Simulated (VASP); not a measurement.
# CsI (Pm-3m) in VASP: a series of runs

Aim: see how the results for CsI move with the level of theory and the settings. Levels: RPBE, PBEsol+D3, r2SCAN. Tasks: relaxation of cell and atoms, single point, electrostatic potential.

Program: VASP 6.6.1. These are calculated values, not measurements. Logs are shortened: lines on timing, memory, paths and dates and some standing lists are left out, and cuts for length are marked.

### Step 1. Starting point

The structure is cubic, space group Pm-3m (No. 221). Conventional cell: a = 4.567 Å, b = 4.567 Å, c = 4.567 Å, α = 90.00°, β = 90.00°, γ = 90.00°. Cs (site symmetry m-3m) is surrounded by 8 I at 3.95 Å. I (site symmetry m-3m) has 8 Cs at 3.95 Å as nearest neighbours.

### Step 2. Relaxation of cell and atoms, RPBE, spin-orbit coupling, no magnetisation (volume scaled by 0.92)

Contents of INCAR:

```
PREC = Accurate
ENCUT = 680
EDIFF = 1E-6
ISMEAR = -5
SIGMA = 0.05
LREAL = False
LASPH = True
NELM = 80
ALGO = Normal
ISIF = 3
LWAVE = False
LCHARG = False
LNONCOLLINEAR = True
MAGMOM = 0 0 0 0 0 0
LORBIT = 11
LSORBIT = True
GGA_COMPAT = False
GGA = RP
IBRION = 2
NSW = 60
EDIFFG = -0.02
```

Contents of KPOINTS:

```
Automatic mesh
0
Gamma
  5 5 5
```

Contents of POSCAR:

```
CsI
1.0
    4.4415213927      0.0000000000      0.0000000000
    0.0000000000      4.4415213927      0.0000000000
    0.0000000000      0.0000000000      4.4415213927
Cs I
1 1
Direct
    0.0000000000      0.0000000000      0.0000000000
    0.5000000000      0.5000000000      0.5000000000
```

Potentials or basis: VASP PAW PBE potentials, release 64 (Cs_sv_GW, I_GW).

Run with:

```sh
$ cat potpaw_PBE.64/Cs_sv_GW/POTCAR potpaw_PBE.64/I_GW/POTCAR > POTCAR
$ mpirun -np 1 vasp_ncl > vasp.out
```

OUTCAR:

```text
PREC = Accurate
   ENCUT = 680
   EDIFF = 1E-6
   ISMEAR = -5
   LREAL = False
   LASPH = True
   NELM = 80
   ISIF = 3
   LNONCOLLINEAR = True
   LORBIT = 11
   LSORBIT = True
   GGA = RP
   IBRION = 2
   NSW = 60
   EDIFFG = -0.02

 ion  position               nearest neighbor table
   1  0.000  0.000  0.000-
   2  0.500  0.500  0.500-

  LATTYP: Found a simple cubic cell.
 ALAT       =     4.4415213927

  Lattice vectors:

 A1 = (   4.4415213927,   0.0000000000,   0.0000000000)
 A2 = (   0.0000000000,   4.4415213927,   0.0000000000)
 A3 = (   0.0000000000,   0.0000000000,   4.4415213927)

Analysis of symmetry for initial positions (statically):
=====================================================================
 Subroutine PRICEL returns:
 Original cell was already a primitive cell.

 Routine SETGRP: Setting up the symmetry group for a
 simple cubic supercell.

 Subroutine GETGRP returns: Found 48 space group operations
 (whereof 48 operations were pure point group operations)
 out of a pool of 48 trial point group operations.

The static configuration has the point symmetry O_h .

Analysis of symmetry for dynamics (positions and initial velocities):
=====================================================================
 Subroutine PRICEL returns:
 Original cell was already a primitive cell.

 Routine SETGRP: Setting up the symmetry group for a
 simple cubic supercell.

 Subroutine GETGRP returns: Found 48 space group operations
 (whereof 48 operations were pure point group operations)
 out of a pool of 48 trial point group operations.

The dynamic configuration has the point symmetry O_h .

Analysis of structural, dynamic, and magnetic symmetry:
=====================================================================
 Subroutine PRICEL returns:
 Original cell was already a primitive cell.

 Routine SETGRP: Setting up the symmetry group for a
 simple cubic supercell.

 Subroutine GETGRP returns: Found 48 space group operations
 (whereof 48 operations were pure point group operations)
 out of a pool of 48 trial point group operations.

The overall configuration has the point symmetry O_h .

 Subroutine INISYM returns: Found 48 space group operations
[... 152 lines left out ...]
      4      -8.5771      1.00000
      5      -5.9357      1.00000
      6      -5.9357      1.00000
[... 380 lines left out ...]
 number of electron      16.0000002 magnetization       0.0000000     -0.0000000      0.0000000

 number of electron      16.0000002 magnetization      -0.0000000     -0.0000000     -0.0000000

 Free energy of the ion-electron system (eV)
  ---------------------------------------------------
  ext. energy  EPLUGINS =         0.00000000
  ---------------------------------------------------
  free energy    TOTEN  =        -7.11250422 eV

  energy without entropy =       -7.11250422  energy(sigma->0) =       -7.11250422

 E-fermi :   0.7898     XC(G=0):  -6.7193

 val. band max:        0.7324877814   @ k =   0.0000   0.0000   0.0000
 cond. band min:       4.1691186405   @ k =   0.0000   0.0000   0.0000
 fundamental gap:      3.4366308591
 Fermi energy:         0.7898277476

 k-point     1 :       0.0000    0.0000    0.0000
  band No.  band energies     occupation
      1     -20.1844      1.00000
      2     -20.1844      1.00000
      3      -9.8327      1.00000
      4      -9.8327      1.00000
      5      -8.0277      1.00000
      6      -8.0277      1.00000
[... 288 lines left out ...]
  FREE ENERGIE OF THE ION-ELECTRON SYSTEM (eV)
  ---------------------------------------------------
  free  energy   TOTEN  =        -7.1125042237 eV

  energy  without entropy=       -7.1125042237  energy(sigma->0) =       -7.11250422

 reached required accuracy - stopping structural energy minimisation

 Spin-Orbit-Coupling matrix elements

 Ion:    1  E_soc:     -0.4785606
 l=   1
     0.0000000    -0.0797133    -0.0797133
    -0.0797133     0.0000000    -0.0797133
    -0.0797133    -0.0797133     0.0000000
 l=   2
     0.0000000    -0.0000140     0.0000000    -0.0000140    -0.0000325
    -0.0000140     0.0000000    -0.0000244    -0.0000140    -0.0000081
     0.0000000    -0.0000244     0.0000000    -0.0000244     0.0000000
    -0.0000140    -0.0000140    -0.0000244     0.0000000    -0.0000081
    -0.0000325    -0.0000081     0.0000000    -0.0000081     0.0000000
 l=   3
     0.0000000    -0.0000001     0.0000000     0.0000000     0.0000000    -0.0000000    -0.0000001
    -0.0000001     0.0000000    -0.0000001     0.0000000    -0.0000001    -0.0000002    -0.0000001
     0.0000000    -0.0000001     0.0000000    -0.0000001    -0.0000000     0.0000000     0.0000000
     0.0000000     0.0000000    -0.0000001     0.0000000    -0.0000001     0.0000000     0.0000000
     0.0000000    -0.0000001    -0.0000000    -0.0000001     0.0000000     0.0000000     0.0000000
    -0.0000000    -0.0000002     0.0000000     0.0000000     0.0000000     0.0000000    -0.0000000
    -0.0000001    -0.0000001     0.0000000     0.0000000     0.0000000    -0.0000000     0.0000000

 Ion:    2  E_soc:     -0.3137592
 l=   1
     0.0000000    -0.0522906    -0.0522906
    -0.0522906     0.0000000    -0.0522906
    -0.0522906    -0.0522906     0.0000000
 l=   2
     0.0000000    -0.0000002     0.0000000    -0.0000002    -0.0000023
    -0.0000002     0.0000000    -0.0000018    -0.0000002    -0.0000006
     0.0000000    -0.0000018     0.0000000    -0.0000018     0.0000000
    -0.0000002    -0.0000002    -0.0000018     0.0000000    -0.0000006
    -0.0000023    -0.0000006     0.0000000    -0.0000006     0.0000000
 l=   3
     0.0000000     0.0000000     0.0000000     0.0000000     0.0000000     0.0000000     0.0000000
     0.0000000     0.0000000     0.0000000     0.0000000     0.0000000     0.0000000     0.0000000
     0.0000000     0.0000000     0.0000000     0.0000000     0.0000000     0.0000000     0.0000000
     0.0000000     0.0000000     0.0000000     0.0000000     0.0000000     0.0000000     0.0000000
     0.0000000     0.0000000     0.0000000     0.0000000     0.0000000     0.0000000     0.0000000
     0.0000000     0.0000000     0.0000000     0.0000000     0.0000000     0.0000000     0.0000000
     0.0000000     0.0000000     0.0000000     0.0000000     0.0000000     0.0000000     0.0000000

 total charge

# of ion       s       p       d       f       tot
--------------------------------------------------
    1        1.947   5.310   0.026   0.003   7.286
    2        1.588   3.181   0.001   0.000   4.771
--------------------------------------------------
tot          3.536   8.491   0.027   0.003  12.057

 magnetization (x)

# of ion       s       p       d       f       tot
--------------------------------------------------
    1       -0.000   0.000   0.000   0.000  -0.000
    2        0.000  -0.000   0.000   0.000   0.000
--------------------------------------------------
tot          0.000   0.000   0.000   0.000   0.000

 magnetization (y)

# of ion       s       p       d       f       tot
--------------------------------------------------
    1        0.000   0.000   0.000  -0.000   0.000
    2        0.000  -0.000   0.000   0.000   0.000
--------------------------------------------------
tot          0.000   0.000   0.000  -0.000   0.000

 magnetization (z)

# of ion       s       p       d       f       tot
--------------------------------------------------
    1        0.000  -0.000   0.000   0.000   0.000
    2       -0.000   0.000   0.000   0.000  -0.000
--------------------------------------------------
tot         -0.000  -0.000   0.000   0.000  -0.000
```

Run time: 5.8 min. Hardware: 1 thread of Intel Xeon 6975P-C (Granite Rapids), shared host; peak memory 0.53 GiB.

What came out:

```yaml
Free_energy: -7.1125 eV
Relaxed_volume: 57.21 Å³/atom
Relaxed_cell: a = 4.855 Å, b = 4.855 Å, c = 4.855 Å, α = 90.00°, β = 90.00°, γ = 90.00°
Space_group_after_relaxing_to_0.05_Å: Pm-3m (No. 221)
Energy_gained_by_relaxing: 118.0 meV/atom
Ionic_steps: 4
Pressure_after_relaxing: 0.1 GPa
Valence_electrons_inside_the_program's_atomic_spheres: Cs 7.29; I 4.77
```

Step by step:
```tsv
step	energy change (eV)	largest force (eV/Å)	pressure (GPa)	volume (Å³)
1	0.0000	0.0000	3.56	87.62
2	-0.1850	0.0000	1.27	100.55
3	-0.2311	0.0000	0.34	110.22
4	-0.2361	0.0000	0.05	114.42
```

Final structure:
```yaml
crystal:
  lattice:
    - [4.85482, 0.00000, 0.00000]
    - [0.00000, 4.85482, 0.00000]
    - [0.00000, 0.00000, 4.85482]
  atoms:
    - { symbol: Cs, position: [0.00000, 0.00000, 0.00000] }
    - { symbol: I, position: [0.50000, 0.50000, 0.50000] }
```

Caveat: the PAW data sets were made with another functional, which shifts forces and pressure a little.

### Step 3. Single point, PBEsol+D3 (volume scaled by 1.15)

Contents of run.py:

```python
from ase.calculators.vasp import Vasp
from ase.dft.bandgap import bandgap
from ase.io import read

atoms = read('POSCAR')
calc = Vasp(
    directory='calc',
    xc='pbesol',
    pp='PBE',
    setups='minimal',
    prec='Normal',
    encut=500,
    ediff=1e-06,
    ismear=0,
    sigma=0.01,
    lreal=False,
    lasph=True,
    nelm=100,
    algo='All',
    isif=2,
    lwave=False,
    lcharg=False,
    ivdw=11,
    kpts=[6, 6, 6],
    gamma=True,
)
atoms.calc = calc

print('energy (eV):', atoms.get_potential_energy())
print('free energy (eV):', atoms.get_potential_energy(force_consistent=True))
print('forces (eV/A):')
print(atoms.get_forces())
print('stress (eV/A^3, Voigt):', atoms.get_stress())
print('Fermi level (eV):', calc.get_fermi_level())
gap, top, bottom = bandgap(calc)
print('band gap (eV):', gap, 'from (spin, k, band)', top, 'to', bottom)
```

Contents of POSCAR:

```
CsI
1.0
    4.7844838825      0.0000000000      0.0000000000
    0.0000000000      4.7844838825      0.0000000000
    0.0000000000      0.0000000000      4.7844838825
Cs I
1 1
Direct
    0.0000000000      0.0000000000      0.0000000000
    0.5000000000      0.5000000000      0.5000000000
```

Potentials or basis: VASP PAW PBE potentials, release 64 (Cs_sv, I).

Run with:

```sh
$ python run.py
```

Log:

```text
energy (eV): -6.09013178
free energy (eV): -6.09013178
forces (eV/A):
[[0. 0. 0.]
 [0. 0. 0.]]
stress (eV/A^3, Voigt): [0.00902901 0.00902901 0.00902901 0.         0.         0.        ]
Fermi level (eV): 0.07089618
band gap (eV): 3.3274 from (spin, k, band) (0, np.int64(9), np.int64(7)) to (0, np.int64(0), np.int64(8))
```

OUTCAR:

```text
ENCUT = 500.000000
   EDIFF = 1.00e-06
   GGA = PS
   PREC = Normal
   ISIF = 2
   ISMEAR = 0
[... 521 lines left out ...]
      0.00000      0.00000      0.00000         0.000000      0.000000      0.000000
      2.39224      2.39224      2.39224         0.000000      0.000000      0.000000
 -----------------------------------------------------------------------------------
    total drift:                               -0.000000      0.000000      0.000000

  FREE ENERGIE OF THE ION-ELECTRON SYSTEM (eV)
  ---------------------------------------------------
  free  energy   TOTEN  =        -6.0901317839 eV

  energy  without entropy=       -6.0901317839  energy(sigma->0) =       -6.09013178
```

INCAR:

```text
ENCUT = 500.000000
SIGMA = 0.010000
EDIFF = 1.00e-06
ALGO = All
GGA = PS
PREC = Normal
ISIF = 2
ISMEAR = 0
NELM = 100
IVDW = 11
LASPH = .TRUE.
LCHARG = .FALSE.
LWAVE = .FALSE.
LREAL = .FALSE.
```

Run time: 16 s. Hardware: 1 thread of Intel Xeon 6975P-C (Granite Rapids), shared host; peak memory 0.17 GiB.

Results:

```
Free energy                : -6.0901 eV
Pressure                   : -1.4 GPa
Band gap on the k mesh     : 3.33 eV, indirect (least direct gap 3.43 eV)
Dispersion energy per atom : -0.204 eV
```

Caveat: the PAW data sets were made with another functional, which shifts forces and pressure a little; spin-orbit coupling is left out, which moves the levels of the heavy elements.

### Step 4. Electrostatic potential, r2SCAN

Contents of INCAR:

```
PREC = Accurate
ENCUT = 500
EDIFF = 1E-6
ISMEAR = -5
SIGMA = 0.05
LREAL = F
LASPH = T
NELM = 60
ALGO = Normal
ISIF = 2
LWAVE = F
LCHARG = T
METAGGA = R2SCAN
LMIXTAU = T
LVHAR = T
```

Contents of KPOINTS:

```
Automatic mesh
0
Gamma
  6 6 6
```

Contents of POSCAR:

```
CsI
4.5667
    1.000000000000      0.000000000000      0.000000000000
    0.000000000000      1.000000000000      0.000000000000
    0.000000000000      0.000000000000      1.000000000000
Cs I
1 1
Direct
    0.0000000000      0.0000000000      0.0000000000
    0.5000000000      0.5000000000      0.5000000000
```

Potentials or basis: VASP PAW PBE potentials, release 54 (Cs_sv, I).

Run with:

```sh
$ cat potpaw_PBE.54/Cs_sv/POTCAR potpaw_PBE.54/I/POTCAR > POTCAR
$ mpirun -np 1 vasp_std > vasp.out
```

OUTCAR:

```text
PREC = Accurate
   ENCUT = 500
   EDIFF = 1E-6
   ISMEAR = -5
   LREAL = F
   LASPH = T
   NELM = 60
   ISIF = 2
   METAGGA = R2SCAN

 ion  position               nearest neighbor table
   1  0.000  0.000  0.000-
   2  0.500  0.500  0.500-

  LATTYP: Found a simple cubic cell.
 ALAT       =     4.5667000000

  Lattice vectors:

 A1 = (   4.5667000000,   0.0000000000,   0.0000000000)
 A2 = (   0.0000000000,   4.5667000000,   0.0000000000)
[... 481 lines left out ...]

------------------------ aborting loop because EDIFF is reached ----------------------------------------

  FORCE on cell =-STRESS in cart. coord.  units (eV):
  Direction    XX          YY          ZZ          XY          YZ          ZX
  --------------------------------------------------------------------------------------
  -------------------------------------------------------------------------------------
  Total        0.2365182      0.2365182      0.2365182      0.0000000      0.0000000      0.0000000
  in kB        3.9789434      3.9789434      3.9789434      0.0000000      0.0000000      0.0000000
  external PRESSURE =       3.9789434 kB  Pullay stress =       0.0000000 kB

 VOLUME and BASIS-vectors are now :
 -----------------------------------------------------------------------------
  energy-cutoff  :      500.00
  volume of cell :       95.24
      direct lattice vectors                 reciprocal lattice vectors
     4.566700000  0.000000000  0.000000000     0.218976504  0.000000000  0.000000000
     0.000000000  4.566700000  0.000000000     0.000000000  0.218976504  0.000000000
     0.000000000  0.000000000  4.566700000     0.000000000  0.000000000  0.218976504

 POSITION                                       TOTAL-FORCE (eV/Angst)
 -----------------------------------------------------------------------------------
      0.00000      0.00000      0.00000         0.000000      0.000000      0.000000
      2.28335      2.28335      2.28335         0.000000      0.000000      0.000000
 -----------------------------------------------------------------------------------
    total drift:                                0.000000      0.000000      0.000000

  FREE ENERGIE OF THE ION-ELECTRON SYSTEM (eV)
  ---------------------------------------------------
  free  energy   TOTEN  =       -53.1890173285 eV

  energy  without entropy=      -53.1890173285  energy(sigma->0) =      -53.18901733
```

OSZICAR:

```text
N       E                     dE             d eps       ncg     rms          rms(c)
DAV:   1     0.402115300029E+02    0.40212E+02   -0.62102E+03   480   0.108E+03
DAV:   2    -0.491513798643E+02   -0.89363E+02   -0.84970E+02   700   0.167E+02
DAV:   3    -0.562374789663E+02   -0.70861E+01   -0.70638E+01   612   0.537E+01
[... 12 lines left out ...]
DAV:  16    -0.531889925469E+02   -0.87747E-03   -0.49031E-04   488   0.312E-01    0.295E-02
DAV:  17    -0.531889853392E+02    0.72077E-05   -0.52932E-05   524   0.107E-01    0.269E-02
DAV:  18    -0.531890135623E+02   -0.28223E-04   -0.87119E-06   548   0.398E-02    0.200E-02
DAV:  19    -0.531890167266E+02   -0.31643E-05   -0.12889E-05   524   0.346E-02    0.142E-02
DAV:  20    -0.531890173285E+02   -0.60194E-06   -0.19268E-06   428   0.157E-02
   1 F= -.53189017E+02 E0= -.53189017E+02  d E =0.000000E+00
```

stdout:

```text
POSCAR found type information on POSCAR CsI
 POSCAR found :  2 types and       2 ions
 scaLAPACK will be used
 -----------------------------------------------------------------------------
|                                                                             |
|                                                                             |
|     You enforced a specific xc type in the INCAR file but a different       |
|     I HOPE YOU KNOW WHAT YOU ARE DOING!                                     |
|                                                                             |
 -----------------------------------------------------------------------------

 LDA part: xc-table for (None), standard interpolation
 POSCAR, INCAR and KPOINTS ok, starting setup
 FFT: planning ... GRIDC
 FFT: planning ... GRID_SOFT
 FFT: planning ... GRID
 WAVECAR not read
 entering main loop
```

It took 73 s on 1 thread of Intel Xeon 6975P-C (Granite Rapids), shared host; peak memory 0.21 GiB.

Results:

| Item | Value |
| --- | --- |
| Free energy | -53.1890 eV |
| Pressure | 0.4 GPa |
| Band gap on the k mesh | 4.60 eV, indirect (least direct gap 4.68 eV) |

Levels at points of the mesh, in eV from the valence-band top:
| k point | band 4 | band 5 | band 6 | band 7 | band 8 | band 9 | band 10 | band 11 | band 12 |
| --- | --- | --- | --- | --- | --- | --- | --- | --- | --- |
| (0.00, 0.00, 0.00) | -7.29 | -7.29 | -0.09 | -0.09 | -0.09 | 4.60 | 4.61 | 4.61 | 8.40 |
| (0.50, 0.00, 0.00) | -7.23 | -7.23 | -1.55 | -0.24 | -0.24 | 5.66 | 7.15 | 7.34 | 7.35 |
| (0.50, 0.50, 0.00) | -7.66 | -7.19 | -0.88 | -0.88 | 0.00 | 4.76 | 5.52 | 6.67 | 6.67 |
| (0.50, 0.50, 0.50) | -7.55 | -7.55 | -1.32 | -1.32 | -1.32 | 7.75 | 7.75 | 7.75 | 8.53 |

Caveat: the PAW data sets were made with another functional, which shifts forces and pressure a little; spin-orbit coupling is left out, which moves the levels of the heavy elements.

### Step 5. For comparison

An earlier run on the cell as given: functional PBE; potentials or basis VASP PAW PBE potentials, release 64 (Cs_sv, I); cutoff 520 eV; k mesh 6 × 6 × 6; occupations fermi-dirac, width 0.05 eV; no spin polarisation.

- Pressure: 0.8 GPa
- Band gap on the k mesh: 3.88 eV, indirect (least direct gap 3.96 eV)

### Step 6. Summary

| task | level | potentials or basis | spin | cell | k mesh | cutoff (eV) | smearing | other keys | gap on the mesh (eV) | pressure (GPa) |
| --- | --- | --- | --- | --- | --- | --- | --- | --- | --- | --- |
| relaxation of cell and atoms | RPBE | VASP PAW PBE potentials, release 64 (Cs_sv_GW, I_GW) | SOC, no magnetisation | relaxed from: volume scaled by 0.92 | 5 × 5 × 5 | 680 | tetrahedron | - | - | 0.1 |
| single point | PBEsol+D3 | VASP PAW PBE potentials, release 64 (Cs_sv, I) | off | volume scaled by 1.15 | 6 × 6 × 6 | 500 | gaussian 0.01 eV | PREC = Normal; ALGO = All | 3.33 | -1.4 |
| electrostatic potential | r2SCAN | VASP PAW PBE potentials, release 54 (Cs_sv, I) | off | as given | 6 × 6 × 6 | 500 | tetrahedron | - | 4.60 | 0.4 |
| single point | PBE | VASP PAW PBE potentials, release 64 (Cs_sv, I) | off | as given | 6 × 6 × 6 | 520 | fermi-dirac 0.05 eV | - | 3.88 | 0.8 |

Caveats: the PAW data sets were made with another functional, which shifts forces and pressure a little (some runs); spin-orbit coupling is left out, which moves the levels of the heavy elements (some runs).

Total energies depend on the potentials used, so only differences within one code and one set of settings carry meaning.
